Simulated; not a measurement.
# In2O3: experiment and calculation

**Experimental background.**

“Fabrication and performance enhancement of an In2O3/BiVO4 heterojunction for N-butanol gas sensing applications”, 2024, pmc:11650617 reports, for a powder of In2O3: band gap 3.08 eV (optical).

How close the calculation comes is told below.

Computed with an electronic-structure code, DFT r2SCAN, scalar-relativistic, plane waves, PAW.

Cutoff 500 eV; k points 6×6×6 on the computed 10-atom cell (Γ-centred); Gaussian smearing, width 0.02 eV; no spin polarisation.

Relaxed structure, symmetry kept:

```cif
data_structure
_symmetry_space_group_name_H-M 'P 1'
_symmetry_Int_Tables_number 1
_cell_length_a 5.8024
_cell_length_b 5.8024
_cell_length_c 5.8024
_cell_angle_alpha 56.669
_cell_angle_beta 56.669
_cell_angle_gamma 56.669
_cell_volume 127.51
loop_
_atom_site_label
_atom_site_type_symbol
_atom_site_fract_x
_atom_site_fract_y
_atom_site_fract_z
_atom_site_occupancy
In1 In 0.35707 0.35707 0.35707 1
In2 In 0.14293 0.14293 0.14293 1
In3 In 0.64293 0.64293 0.64293 1
In4 In 0.85707 0.85707 0.85707 1
O1 O 0.54657 0.95343 0.25000 1
O2 O 0.25000 0.54657 0.95343 1
O3 O 0.95343 0.25000 0.54657 1
O4 O 0.45343 0.04657 0.75000 1
O5 O 0.75000 0.45343 0.04657 1
O6 O 0.04657 0.75000 0.45343 1
```

| Property | Result |
| --- | --- |
| Space group | R-3c (No. 167) |
| Volume per atom | 12.75 Å³ |
| Formation energy from the elements' standard states (uncorrected) | -1.830 eV/atom |
| Generalised Kohn–Sham band gap | 1.80 eV, indirect from (0.000, 0.198, -0.198) to Γ |
| Löwdin character of the top 1 eV of the valence band | O 2p 93 % |
| Löwdin character of the lowest 1 eV of the conduction band | In 5s 51 %, O 2s 25 %, O 2p 14 %, In 5p 9 % |
| Electron masses at the edge by Cartesian direction of the standard setting (m_e; degenerate bands sorted by energy; no spin-orbit coupling) | x: 0.19; y: 0.19; z: 0.19 |
| Hole masses at the edge by Cartesian direction of the standard setting (m_e; degenerate bands sorted by energy; no spin-orbit coupling) | x: 1.2; y: 1.9; z: 2.0 |
| Bulk modulus | 173 GPa |
| Its pressure derivative | 4.1 |
| Bader charges (e) | In (4 in the cell) 1.95, O (6 in the cell) -1.30 |

A measured band gap of In2O3 is 3.08 eV (optical; powder; the paper above); the calculated 1.80 eV misses it by -1.28 eV. Kohn–Sham gaps of semilocal functionals fall short of measured ones as a rule; spin-orbit coupling, left out here, would usually lower the calculated gap of a compound with heavy elements.

This form isn't the usual stable structure of the compound. A gap measured on a powder or ceramic can differ from the single crystal's.

Cost: 9 of the runs behind this took 17 s to 1.7 min of wall time each (median 62 s), on 1 to 2 threads of Arm Neoverse V2 or Intel Xeon Platinum 8488C (Sapphire Rapids), where recorded. For example: r2SCAN cell relaxation, 54 s on 2 threads; r2SCAN fixed-volume relaxation (4 runs), 57 to 72 s each on 2 threads; r2SCAN single point, 1.7 min on 2 threads. Launch command of the longest: `dft run input.yaml --threads 2 --pin off --max-ram 5120MiB --backend cpu --events-out ev --progress --plain --runs-dir out`. The times give a sense of scale, and aren't a controlled comparison. Some hosts were shared, and the program was a development build.
